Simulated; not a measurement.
## KH under strain

Computed with DFT PBE, scalar-relativistic, plane waves, PAW. Run with 420 eV cutoff, 6×6×4 k-mesh, Gaussian smearing of 0.02 eV, no spin polarisation.

Starting point, cell and atoms relaxed:

```yaml
crystal:
  lattice:
    - [2.84846, 2.84846, 0.00000]
    - [-2.84846, 2.84846, 0.00000]
    - [0.00000, 0.00000, 5.69692]
  atoms:
    - { symbol: K, position: [0.00000, 0.00000, 0.00000] }
    - { symbol: K, position: [0.50000, 0.50000, 0.50000] }
    - { symbol: H, position: [0.50000, 0.50000, 0.00000] }
    - { symbol: H, position: [0.00000, 0.00000, 0.50000] }
```

Deformation: c alone is stretched, the rest of the cell is held and the atoms relax, all within the symmetry that the strain leaves. Energies are extrapolated to zero smearing. Gaps are Kohn–Sham gaps over the whole zone.

Question: Give the structure at -1.0 %.

Answer:
```yaml
crystal:
  lattice:
    - [2.84846, 2.84846, 0.00000]
    - [-2.84846, 2.84846, 0.00000]
    - [0.00000, 0.00000, 5.63995]
  atoms:
    - { symbol: K, position: [0.00000, 0.00000, 0.00000] }
    - { symbol: K, position: [0.50000, 0.50000, 0.50000] }
    - { symbol: H, position: [0.50000, 0.50000, 0.00000] }
    - { symbol: H, position: [0.00000, 0.00000, 0.50000] }
```
Space group I4/mmm (139), 0.2 meV/atom over the relaxed crystal.

Run times: 14 of the runs behind this (inputs of 4 atoms) took 2.2 to 9.4 s of wall time each (median 4.5 s), on one thread (processor not recorded). Launch command of the longest: `dft run input.yaml --threads 1 --pin off --max-ram 1331MiB --backend cpu --events-out ev --progress --plain --runs-dir out`. The program was a development build.
